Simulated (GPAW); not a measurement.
Here is a GPAW 26.7.0 calculation.

The input run.py:

```python
from ase import Atoms
from ase.dft.bandgap import bandgap
from ase.io import write
from ase.units import GPa
from gpaw import GPAW, PW

atoms = Atoms(['Si', 'C'],
              cell=[[0.0, 2.179, 2.179],
                    [2.179, 0.0, 2.179],
                    [2.179, 2.179, 0.0]],
              scaled_positions=[[0.0, 0.0, 0.0],
                                [0.75, 0.75, 0.75]],
              pbc=True)

calc = GPAW(mode=PW(800),
            xc='PBE',
            kpts={'size': (10, 10, 10), 'gamma': True},
            occupations={'name': 'methfessel-paxton', 'order': 0, 'width': 0.013000000000000001},
            nbands=11,
            convergence={'density': 1e-05, 'energy': 1e-05},
            maxiter=150,
            txt='gpaw.txt')
atoms.calc = calc
energy = atoms.get_potential_energy()
forces = atoms.get_forces()
stress = atoms.get_stress()
calc.write('gs.gpw')
write('result.traj', atoms)
print(f'Energy: {energy:.6f} eV')
print('Forces (eV/A):')
print(forces.round(4))
print('Stress (GPa):', (stress / GPa).round(3))
print('Fermi level:', round(calc.get_fermi_level(), 4), 'eV')
print(f'Gap: {bandgap(calc)[0]:.4f} eV, direct: {bandgap(calc, direct=True)[0]:.4f} eV')
```

Potentials or basis: GPAW PAW data sets (gpaw-data 1.2.1), pw.

The run is started by

```console
$ OMP_NUM_THREADS=1 python run.py
```

(1) What does it give for the band gap on the k mesh?

(2) What does it give for the pressure?

Answers

(1) 1.35 eV, indirect (least direct gap 4.54 eV).

(2) 4.5 GPa.

**The experiment to reproduce.**

“Insight into the structural, elastic and electronic properties of a new orthorhombic 6O-SiC polytype”, 2020, pmc:7200658 quotes, for a bulk crystal of SiC: band gap 2.4 eV (indirect).

Measured gap of SiC: 2.4 eV (indirect; quoted in “Insight into the structural, elastic and electronic properties of a new orthorhombic 6O-SiC polytype”, 2020, pmc:7200658). This calculation gives 1.35 eV (-1.05 eV). The value is that of PBE on a finite k mesh, which can miss the band edges, without temperature or zero-point motion. Semilocal functionals fall short of measured gaps as a rule.

The PBE single point behind this (2 atoms in its input) needed 14 s on one thread of Arm Neoverse V1. The host was shared with other jobs, which can slow a run.
